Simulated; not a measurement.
A failing elastic run on TaRu

All numbers below come from an electronic-structure code, DFT PBEsol, scalar-relativistic, plane waves, PAW.

Launched with:
```bash
dft run input.yaml --threads 1 --pin off --max-ram 3072MiB --backend cpu --events-out ev --progress --plain --runs-dir out
```

Input (bare energies are in eV):
```yaml
crystal:
  lattice:
    - [3.0280813922, 0.0, 0.0]
    - [0.0, 3.0280813922, 0.0]
    - [0.0, 0.0, 3.3815681474]
  atoms:
    - { symbol: Ta, position: [0.5, 0.5, 0.5] }
    - { symbol: Ru, position: [0.0, 0.0, 0.0] }
basis:
  ecutwfc: 420
kpoints:
  mp_grid: { grid: [14, 14, 12] }
hamiltonian:
  xc: pbesol
scf:
  occupations: { method: fermi_dirac, width: 0.15 }
  max_iter: 90
output:
  forces: true
  stress: true
  eigenvalues: true
elastic:
  mode: relaxed_ion
  stencil: two_point
  amplitude: 0.15
```

The program ended with:
```
Error: invalid value for `elastic.amplitude`: must be finite and in (0, 0.1); got 0.15
```

**Question.** What in the input causes this, and what does a sound run give?

**Answer.** The cause is strain amplitude 0.15. With this input instead (crystal left out)
```yaml
basis:
  ecutwfc: 420
kpoints:
  mp_grid: { grid: [14, 14, 12] }
hamiltonian:
  xc: pbesol
scf:
  occupations: { method: fermi_dirac, width: 0.15 }
output:
  forces: true
  stress: true
  eigenvalues: true
elastic:
  mode: relaxed_ion
  stencil: two_point
```
the run finishes and gives the elastic coefficients (GPa; two-point stencil, strain 0.002 and ions relaxed unless stated):
```csv
setting,C11,C12,C44,C33,C13,C66
reference run,398.1,198.1,76.3,364.9,222.9,72.5
```
In a metal, frequencies and elastic constants depend on the k mesh and the smearing, soft modes and shear constants most. Spin–orbit coupling is left out, which can shift energies with elements as heavy as these.

Cost: 2 runs of about 1.8 core-minutes in all, on Intel Xeon Platinum 8375C (Ice Lake) (shared hosts).